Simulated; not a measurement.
**P2Ru: Si on a Ru site**

What does a Si on a Ru site cost in P2Ru, and how do its neighbours move? It is set in a cell of 48 host atoms, in the charges +1, 0, -1.

Method: DFT PBE, scalar-relativistic, plane waves, PAW.

3 further runs of the same task are left out: 3 set aside as unsound or not needed.

## (1) Starting point

Symmetry: Pnnm, No. 58, orthorhombic system. Conventional cell: a = 5.141 Å, b = 5.922 Å, c = 2.900 Å, α = 90.00°, β = 90.00°, γ = 90.00°. P (site symmetry m) has 1 P at 2.25 Å and 3 Ru at 2.36 to 2.38 Å as nearest neighbours. Ru (site symmetry 2/m) is surrounded by 6 P at 2.36 to 2.38 Å.

As a file:

```
P Ru
1.0
     5.14091    0.00000    0.00000
     0.00000    5.92178    0.00000
     0.00000    0.00000    2.89962
P Ru
4 2
Direct
  0.33766 0.87256 0.50000
  0.66234 0.12744 0.50000
  0.16234 0.37256 0.00000
  0.83766 0.62744 0.00000
  0.50000 0.50000 0.50000
  0.00000 0.00000 0.00000
```

It goes back to an entry of the Materials Project.

It is the result of an earlier relaxation at this level (volume 14.71 Å³/atom; gap on the mesh: 0.52 eV).

The host's static dielectric tensor, from an earlier linear-response run, has a mean of 32.07.

The perfect supercell (rows 1 -1 2; 1 1 -2; -1 1 2 in vectors of this cell) was computed beforehand with the same settings: E(σ→0) = -118271.0711 eV for 48 atoms, gap 0.59 eV on its own mesh.

## (2) Making the defect

The atom at (0.375, 0.500, 0.375) of the supercell is replaced. The other atoms start on their ideal sites. Its neighbours are 2 P at 2.36 Å, 4 P at 2.38 Å.

## (3) Relaxing the defect, charge 0

The input, input.yaml:

```yaml
crystal:
  lattice:
    - [5.1409069589, -5.921777226, 5.7992461142]
    - [5.1409069589, 5.921777226, -5.7992461142]
    - [-5.1409069589, 5.921777226, 5.7992461142]
  atoms:
    - { symbol: P, position: [0.2938313402, 0.6051102233, 0.561278883] }
    - { symbol: P, position: [0.5438313402, 0.6051102233, 0.811278883] }
    - { symbol: P, position: [0.7938313402, 0.6051102233, 0.061278883] }
    - { symbol: P, position: [0.0438313402, 0.6051102233, 0.311278883] }
    - { symbol: P, position: [0.2938313402, 0.1051102233, 0.061278883] }
    - { symbol: P, position: [0.5438313402, 0.1051102233, 0.311278883] }
    - { symbol: P, position: [0.7938313402, 0.1051102233, 0.561278883] }
    - { symbol: P, position: [0.0438313402, 0.1051102233, 0.811278883] }
    - { symbol: P, position: [0.4561686598, 0.3948897767, 0.188721117] }
    - { symbol: P, position: [0.7061686598, 0.3948897767, 0.438721117] }
    - { symbol: P, position: [0.9561686598, 0.3948897767, 0.688721117] }
    - { symbol: P, position: [0.2061686598, 0.3948897767, 0.938721117] }
    - { symbol: P, position: [0.4561686598, 0.8948897767, 0.688721117] }
    - { symbol: P, position: [0.7061686598, 0.8948897767, 0.938721117] }
    - { symbol: P, position: [0.9561686598, 0.8948897767, 0.188721117] }
    - { symbol: P, position: [0.2061686598, 0.8948897767, 0.438721117] }
    - { symbol: P, position: [0.0811686598, 0.2674475428, 0.186278883] }
    - { symbol: P, position: [0.3311686598, 0.2674475428, 0.436278883] }
    - { symbol: P, position: [0.5811686598, 0.2674475428, 0.686278883] }
    - { symbol: P, position: [0.8311686598, 0.2674475428, 0.936278883] }
    - { symbol: P, position: [0.0811686598, 0.7674475428, 0.686278883] }
    - { symbol: P, position: [0.3311686598, 0.7674475428, 0.936278883] }
    - { symbol: P, position: [0.5811686598, 0.7674475428, 0.186278883] }
    - { symbol: P, position: [0.8311686598, 0.7674475428, 0.436278883] }
    - { symbol: P, position: [0.6688313402, 0.7325524572, 0.563721117] }
    - { symbol: P, position: [0.9188313402, 0.7325524572, 0.813721117] }
    - { symbol: P, position: [0.1688313402, 0.7325524572, 0.063721117] }
    - { symbol: P, position: [0.4188313402, 0.7325524572, 0.313721117] }
    - { symbol: P, position: [0.6688313402, 0.2325524572, 0.063721117] }
    - { symbol: P, position: [0.9188313402, 0.2325524572, 0.313721117] }
    - { symbol: P, position: [0.1688313402, 0.2325524572, 0.563721117] }
    - { symbol: P, position: [0.4188313402, 0.2325524572, 0.813721117] }
    - { symbol: Si, position: [0.375, 0.5, 0.375] }
    - { symbol: Ru, position: [0.625, 0.5, 0.625] }
    - { symbol: Ru, position: [0.875, 0.5, 0.875] }
    - { symbol: Ru, position: [0.125, 0.5, 0.125] }
    - { symbol: Ru, position: [0.375, 0.0, 0.875] }
    - { symbol: Ru, position: [0.625, 0.0, 0.125] }
    - { symbol: Ru, position: [0.875, 0.0, 0.375] }
    - { symbol: Ru, position: [0.125, 0.0, 0.625] }
    - { symbol: Ru, position: [0.25, 0.5, 0.75] }
    - { symbol: Ru, position: [0.5, 0.5, 0.0] }
    - { symbol: Ru, position: [0.75, 0.5, 0.25] }
    - { symbol: Ru, position: [0.0, 0.5, 0.5] }
    - { symbol: Ru, position: [0.25, 0.0, 0.25] }
    - { symbol: Ru, position: [0.5, 0.0, 0.5] }
    - { symbol: Ru, position: [0.75, 0.0, 0.75] }
    - { symbol: Ru, position: [0.0, 0.0, 0.0] }
  host:
    lattice:
      - [5.1409069589, 0.0, 0.0]
      - [0.0, 5.921777226, 0.0]
      - [0.0, 0.0, 2.8996230571]
    atoms:
      - { symbol: P, position: [0.3376626805, 0.872557766, 0.5] }
      - { symbol: P, position: [0.6623373195, 0.127442234, 0.5] }
      - { symbol: P, position: [0.1623373195, 0.372557766, 0.0] }
      - { symbol: P, position: [0.8376626805, 0.627442234, 0.0] }
      - { symbol: Ru, position: [0.5, 0.5, 0.5] }
      - { symbol: Ru, position: [0.0, 0.0, 0.0] }
basis:
  ecutwfc: 420
  xc_grid: 2
kpoints:
  mp_grid: { grid: [3, 3, 3], shift: [0.0, 0.0, 0.0] }
hamiltonian:
  xc: pbe
scf:
  occupations: { method: gaussian, width: 0.01 }
output:
  forces: true
  stress: false
  eigenvalues: true
  charged_corrections:
    defect_position: [0.375, 0.5, 0.375]
    epsilon: [[30.6999, 0.0, 0.0], [0.0, 29.9804, 0.0], [0.0, 0.0, 35.5391]]
  write_density: true
  write_potential: true
  elf: true
  volumetric_format: npy
relax:
  adjacent_minimum: "off"
  f_tol: 0.025
  max_steps: 45
```

On the command line:

```console
> dft run input.yaml --threads 4 --pin off --max-ram 6144MiB --backend cpu --events-out ev --progress --plain --runs-dir out
```

Standard output (excerpt; [...] marks lines left out):

```text
Warning: RAYON_NUM_THREADS=4 ignored (pool sized by the plan → 4); use --threads N
[...]
Pseudopotentials: kind: paw
Pseudopotential: P, paw, valence charge 5, recommended cutoff 420 eV (normal), P.paw
Pseudopotential: Si, paw, valence charge 4, recommended cutoff 420 eV (normal), Si.paw
Pseudopotential: Ru, paw, valence charge 16, recommended cutoff 420 eV (normal), Ru.paw
Functional definition: PBE
[...]
Crystal: 48 atoms, lattice volume = 706.193 Å³
Basis set: ecut = 420 eV, 13821 PW (Γ), exchange–correlation on 144×144×144 points (8 copies of the dense FFT grid, shifted against one another)
Bands: 250, of which v1, the nominal top of the filled ones, is band 202 counted from 1 (201 counted from 0)
[...]
relax step   1: F+E_penalty+E_count = -113024.95789436 eV  Δ(F+E_penalty+E_count) = +0.000e0 eV  max|allowed force component| = 1.127e0 eV/Å  Δτ_max = 0.0000 Å  (6 SCF iters, dr2 threshold 1.56e-5 eV, accepted)
[...]
relax step   2: F+E_penalty+E_count = -113025.12934816 eV  Δ(F+E_penalty+E_count) = -1.715e-1 eV  max|allowed force component| = 3.077e-1 eV/Å  Δτ_max = 0.0895 Å  (6 SCF iters, dr2 threshold 7.94e-5 eV, accepted)
[...]
relax step   3: F+E_penalty+E_count = -113025.16328023 eV  Δ(F+E_penalty+E_count) = -3.393e-2 eV  max|allowed force component| = 5.459e-2 eV/Å  Δτ_max = 0.0179 Å  (6 SCF iters, dr2 threshold 5.92e-6 eV, accepted)
SCF iter   1: F=—  HF=-113025.165099 eV  |F-HF|=—  |Δ(HF+E_count)|=         —  Δρ=3.73e-4  dr2=5.87e-4  ethr=2.15e-6  ⟨swp⟩=2.1  Hψ=4462  notcnv=0  defer=402
[...]
```

## (4) More of the same log: Si on a Ru site (a), charge +0, atoms relaxed at the host's cell

Output, continued (excerpt; [...] marks lines left out):

```text
SCF iter   2: F=—  HF=-113025.165026 eV  |F-HF|=—  |Δ(HF+E_count)|=   7.35e-5  Δρ=2.05e-4  dr2=1.84e-4  ethr=1.45e-7  ⟨swp⟩=1.3  Hψ=2890  notcnv=0  defer=402
[...]
SCF iter   6: F=-113025.164974 eV  HF=-113025.164974 eV  |F-HF|=1.75e-10  |Δ(HF+E_count)|=  6.26e-10  Δρ=2.43e-7  dr2=4.55e-10  ethr=1.82e-12  ⟨swp⟩=10.2  Hψ=15741  notcnv=0
[...]
  atom   2  P     -0.00261785     0.00261514    -0.00538627
  atom   3  P      0.01082175    -0.00853972     0.00000000
  atom   4  P     -0.00261785     0.00261514     0.00538627
  atom   5  P     -0.00353504     0.00102323    -0.00000000
  atom   6  P     -0.00115487     0.00099911     0.00277598
  atom   7  P      0.00709596    -0.00341123    -0.00000000
  atom   8  P     -0.00115487     0.00099911    -0.00277598
[...]
--- Band table (eV; the first three rows and the last of 10) ---
[...]
```

[end of part 1 of 3]

Time and hardware: 8 of the runs behind this (2 unconverged or failed) lasted 24 s to 15 min of wall time each (median 3.6 min), on 4 threads of Arm Neoverse N1. Among them: PBE cell relaxation (6 atoms), 59 s; PBE single point (48 atoms), 91 s; PBE phonon run, 5.7 min; PBE relaxation (48 atoms), 7.3 min. The times give a sense of scale, and aren't a controlled comparison. The machines were shared, and the program was a development build.
